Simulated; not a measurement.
Wanted: the native input for a run.

| Item | Value |
| --- | --- |
| Task | single point |
| Functional | PBEsol |
| Potentials or basis | all-electron LAPW, scalar-relativistic |
| Cutoff | 299 eV (chosen from the basis error) |
| Basis error allowed | 0.002 eV/atom |
| k mesh | 11 × 11 × 11 |
| Occupations | fermi-dirac, width 0.05 eV |
| Spin | collinear spin, ferromagnetic start |
| Starting moments | [0.0, 0.0, 4.0] μB |

Crystal: MnAu2.

```
Au Mn
1.0
    -1.68150    1.68150    4.29600
     1.68150   -1.68150    4.29600
     1.68150    1.68150   -4.29600
Au Mn
2 1
Direct
  0.65000 0.65000 0.00000
  0.35000 0.35000 0.00000
  0.00000 0.00000 0.00000
```

One way to write it, as run:

input.yaml

```yaml
crystal:
  lattice:
    - [-1.6815, 1.6815, 4.296]
    - [1.6815, -1.6815, 4.296]
    - [1.6815, 1.6815, -4.296]
  atoms:
    - { symbol: Au, position: [0.65, 0.65, 0.0] }
    - { symbol: Au, position: [0.35, 0.35, 0.0] }
    - { symbol: Mn, position: [0.0, 0.0, 0.0], spin: 4.0 }
kpoints:
  mp_grid: { grid: [11, 11, 11] }
scf:
  occupations: { method: fermi_dirac, width: 0.05 }
hamiltonian:
  xc: pbesol
  pseudopotentials: { kind: all_electron, lapw: { basis_error: 0.002 } }
magnetization:
  spin_polarized: true
output:
  forces: true
  stress: true
  eigenvalues: true
```

Potentials or basis: all-electron LAPW, scalar-relativistic.

Run with:

```sh
$ dft run input.yaml --threads 4 --pin off --max-ram 12288MiB --backend cpu --events-out ev --progress --plain --runs-dir out
```

It gave:

```yaml
Pressure: 1.2 GPa
Largest_force: 1.984 eV/Å
Band_gap_on_the_k_mesh: none (metal or under the smearing width)
Net_moment: 4.00 μB per cell
Absolute_moment: 4.24 μB per cell
Site_moments: Au +0.07; Mn +3.84 μB
```

Caveat: forces of over 1 eV/Å show positions far from the minimum, so gaps and moduli don't describe the material at rest.

Wall time 59 s on 4 threads of Arm Neoverse V2, on a shared host, peak memory 1.5 GiB.
